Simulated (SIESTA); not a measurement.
Input of a SIESTA 5.4.2 run:

SiO2.fdf

```
SystemName                      SiO2
SystemLabel                     SiO2
NumberOfSpecies                 2
NumberOfAtoms                   6
%block ChemicalSpeciesLabel
  1  14 Si
  2   8 O
%endblock ChemicalSpeciesLabel

LatticeConstant                 1.0 Ang
%block LatticeVectors
     4.2331690000     0.0000000000     0.0000000000
     0.0000000000     4.2331690000     0.0000000000
     0.0000000000     0.0000000000     2.6934950000
%endblock LatticeVectors
AtomicCoordinatesFormat         Fractional
%block AtomicCoordinatesAndAtomicSpecies
     0.0000000000     0.0000000000     0.0000000000  1  Si
     0.5000000000     0.5000000000     0.5000000000  1  Si
     0.8068390000     0.1931610000     0.5000000000  2  O
     0.3068390000     0.3068390000     0.0000000000  2  O
     0.1931610000     0.8068390000     0.5000000000  2  O
     0.6931610000     0.6931610000     0.0000000000  2  O
%endblock AtomicCoordinatesAndAtomicSpecies

%block kgrid.MonkhorstPack
    6   0   0  0.0
    0   6   0  0.0
    0   0  10  0.0
%endblock kgrid.MonkhorstPack
XC.Functional                   GGA
XC.Authors                      AM05
PAO.BasisSize                   DZP
PAO.EnergyShift                 0.003 Ry
Mesh.Cutoff                     800 Ry
OccupationFunction              FD
ElectronicTemperature           0.05 eV
MaxSCFIterations                120
SCF.MustConverge                false
SCF.Mixer.Method                Pulay
SCF.Mixer.Weight                0.25
SCF.Mixer.History               8
SCF.DM.Tolerance                5.0e-05
SCF.H.Tolerance                 1.0e-03 eV
WriteForces                     true
Charge.Mulliken                 end
BandLinesScale                  ReciprocalLatticeVectors
%block BandLines
    1    0.000000   0.000000   0.000000  \Gamma
    7    0.000000   0.500000   0.000000  X
    7    0.500000   0.500000   0.000000  M
   10    0.000000   0.000000   0.000000  \Gamma
   11    0.000000   0.000000   0.500000  Z
    7    0.000000   0.500000   0.500000  R
    7    0.500000   0.500000   0.500000  A
   10    0.000000   0.000000   0.500000  Z
    1    0.000000   0.500000   0.000000  X
   11    0.000000   0.500000   0.500000  R
    1    0.500000   0.500000   0.000000  M
   11    0.500000   0.500000   0.500000  A
%endblock BandLines
```

Potentials or basis: PseudoDojo 0.4 standard (PBEsol files), DZP (energy shift 0.003 Ry).

The run is started by

```console
$ siesta SiO2.fdf > SiO2.out 2>&1
```

Question: What does it give for the band gap on the k mesh?

Answer: 4.89 eV, direct.

Question: Estimate the pressure.

Answer: -4.4 GPa.

Question: Predict the largest force.

Answer: 0.016 eV/Å.

Levels at the corners of the path, in eV from the valence-band top:
```tsv
point	band 12	band 13	band 14	band 15	band 16	band 17	band 18	band 19	band 20	band 21
Γ	-3.24	-2.65	-0.86	-0.86	0.00	4.89	6.27	8.14	8.14	11.15
X	-3.79	-2.77	-2.77	-1.06	-1.06	7.13	7.13	8.78	8.78	10.50
M	-3.36	-2.60	-2.60	-2.22	-2.22	6.79	6.79	9.67	9.67	12.74
Γ	-3.24	-2.65	-0.86	-0.86	0.00	4.89	6.27	8.14	8.14	11.15
Z	-4.73	-2.88	-2.88	-2.65	-2.65	8.66	8.66	12.17	12.17	12.24
R	-4.00	-2.36	-2.36	-1.66	-1.66	8.34	8.34	9.22	9.22	12.05
A	-4.60	-1.77	-1.77	-1.47	-1.47	6.62	6.62	10.63	10.63	11.34
Z	-4.73	-2.88	-2.88	-2.65	-2.65	8.66	8.66	12.17	12.17	12.24
X	-3.79	-2.77	-2.77	-1.06	-1.06	7.13	7.13	8.78	8.78	10.50
R	-4.00	-2.36	-2.36	-1.66	-1.66	8.34	8.34	9.22	9.22	12.05
M	-3.36	-2.60	-2.60	-2.22	-2.22	6.79	6.79	9.67	9.67	12.74
A	-4.60	-1.77	-1.77	-1.47	-1.47	6.62	6.62	10.63	10.63	11.34
```

Caveat: the potentials were made for another functional, which shifts forces and pressure; the basis of atomic orbitals isn't converged, which shifts pressures, moduli and gaps. Expect the measured gap to be larger: semilocal functionals such as AM05 lack the derivative discontinuity.

The AM05 band structure behind this (6 atoms in its input) needed 4.3 min of wall time on one thread of AMD EPYC 7R43 (Zen 3). The host was shared with other jobs, which can slow a run.
